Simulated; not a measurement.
**Choice of functional: RbH**

```xyz
2
Lattice="0.0000 3.0185 3.0185 3.0185 0.0000 3.0185 3.0185 3.0185 0.0000" Properties=species:S:1:pos:R:3 pbc="T T T"
Rb    0.0000    0.0000    0.0000
H     3.0185    3.0185    3.0185
```

Atom numbers follow the list: Rb1, H2.

The conventional cell has a = 6.037 Å, b = 6.037 Å, c = 6.037 Å, α = 90.00°, β = 90.00°, γ = 90.00°. Rb (atom 1) is surrounded by 6 H at 3.02 Å. Around H (atom 2) lie 6 Rb at 3.02 Å.

The cell is COD entry 9008709, as deposited and not checked against the literature; nothing was relaxed.

One fixed cell is solved with several functionals by PAW with the default files, scalar-relativistically. A positive pressure means that the functional wants a larger cell.

The PAW files were made with PBE; their cores are remade for each functional.

The runs use a Γ-centred 9×9×9 k mesh, Fermi–Dirac smearing of 0.01 eV, cutoff 420 eV, no spin polarisation.

Cutoffs: PBE 420 eV, LDA 420 eV, PBEsol 420 eV, r²SCAN 500 eV.

(1) Order the settings by the pressure that they give at this fixed cell, lowest first.
A. PBEsol
B. PBE
C. LDA
D. r²SCAN

## Answers

(1) C (-1.47 GPa), A (-0.62 GPa), D (-0.19 GPa), B (0.08 GPa).

Timing: 4 timed runs behind this (inputs of 2 atoms) took 2.5 to 9.2 s of wall time each, on one thread of Arm Neoverse V1 or Intel Xeon Platinum 8488C (Sapphire Rapids). Launch command: `dft run input.yaml --threads 1 --pin off --max-ram 2048MiB --backend cpu --events-out ev --progress --plain --runs-dir out`. The hosts were shared, and the program was a development build.
